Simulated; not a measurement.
**BaMn2As2 (I4/mmm): equation of state**

One table from this session's results is given with a row withheld; the runs are named, their logs left out.

Program: an electronic-structure code. Level of theory: DFT PBE, scalar-relativistic, plane waves, PAW. These are calculated values, not measurements.

These runs use a low cutoff (300 eV) and a coarse mesh on purpose, to show what cheap settings give: their numbers aren't properties of the material.

## The system as given

Symmetry: I4/mmm, No. 139, tetragonal system. The conventional cell has a = 4.107 Å, b = 4.107 Å, c = 13.341 Å, α = 90.00°, β = 90.00°, γ = 90.00°. Ba (site symmetry 4/mmm) is surrounded by 8 As at 3.46 Å and 8 Mn at 3.92 Å. Around Mn (site symmetry -4m2) lie 4 As at 2.51 Å. Around As (site symmetry 4mm) lie 4 Mn at 2.51 Å and 4 Ba at 3.46 Å.

As a file:

```
Ba Mn As
1.0
    -2.05344    2.05344    6.67064
     2.05344   -2.05344    6.67064
     2.05344    2.05344   -6.67064
Ba Mn As
1 2 2
Direct
  0.00000 0.00000 0.00000
  0.75000 0.25000 0.50000
  0.25000 0.75000 0.50000
  0.64166 0.64166 0.00000
  0.35834 0.35834 0.00000
```

This cell comes from an earlier session at PBE: 22.502 Å³/atom at 0.00 GPa, on a 6×6×6 mesh. The large moments point both ways and cancel.

Volume factors to run: 0.980, 1.020, 0.960, 1.040.

The first run:

input.yaml reads:

```yaml
crystal:
  lattice:
    - [-2.039659335, 2.039659335, 6.6258679186]
    - [2.039659335, -2.039659335, 6.6258679186]
    - [2.039659335, 2.039659335, -6.6258679186]
  atoms:
    - { symbol: Ba, position: [0.0, 0.0, 0.0] }
    - { symbol: Mn, position: [0.75, 0.25, 0.5], spin: 3.75 }
    - { symbol: Mn, position: [0.25, 0.75, 0.5], spin: -3.75 }
    - { symbol: As, position: [0.6416592686, 0.6416592686, 0.0] }
    - { symbol: As, position: [0.3583407314, 0.3583407314, 0.0] }
basis:
  ecutwfc: 300
  ecutrho_ratio: 4
kpoints:
  mp_grid: { grid: [6, 6, 6] }
hamiltonian:
  xc: pbe
scf:
  occupations: { method: gaussian, width: 0.05 }
output:
  forces: true
  stress: true
  eigenvalues: true
  populations: true
magnetization:
  spin_polarized: true
relax:
  f_tol: 0.01
  max_steps: 40
  cell: { stress_tol: 0.1, fix: [volume] }
```

Launch:

```sh
> dft run input.yaml --threads 2 --pin off --max-ram 5120MiB --backend cpu --events-out ev --progress --plain --runs-dir out
```

Among the steps run: Scaling the volume by 0.980; Scaling the volume by 1.020; At 0.960 of the relaxed volume; Volume × 1.040.

One of the session's tables, all rows but one given; the rest of the session is left out.

It belongs to the step «Energy and pressure against volume». 

```
volume (Å³/atom)  energy (meV/atom)  pressure (GPa)  gap (eV)  moment of atom 2 (μB)
          21.602               5.16            2.11      0.06                   3.30
          22.052                  ?               ?         ?                      ?
          22.502               0.00            0.00      0.13                   3.41
          22.952               1.59           -0.92      0.18                   3.46
          23.402               5.42           -1.73      0.22                   3.50
```

**Question.** Estimate the row for volume (Å³/atom) = 22.052.

Worked estimate for «energy (meV/atom)». A straight line through the neighbours (21.602, 5.16) and (22.502, 0.00) gives 5.16 + (0.00 − 5.16) × (22.052 − 21.602) / (22.502 − 21.602) = 2.58; a parabola fitted to 3 rows on both sides gives 1.19.

The run gave: energy (meV/atom): 1.03; pressure (GPa): 1.01; gap (eV): 0.09; moment of atom 2 (μB): 3.36. In «energy (meV/atom)» the line misses by +1.55 and the parabola by +0.16.

To keep in mind: Warnings in the runs' records: cutoff below recommended, stability check not made.

Cost: 5 of the runs behind this (inputs of 5 atoms) took 70 s to 2.6 min of wall time each (median 87 s), on 2 threads of Intel Xeon at 2.5 GHz (Skylake/Cascade Lake). The hosts were shared with other jobs. The program was a development build.
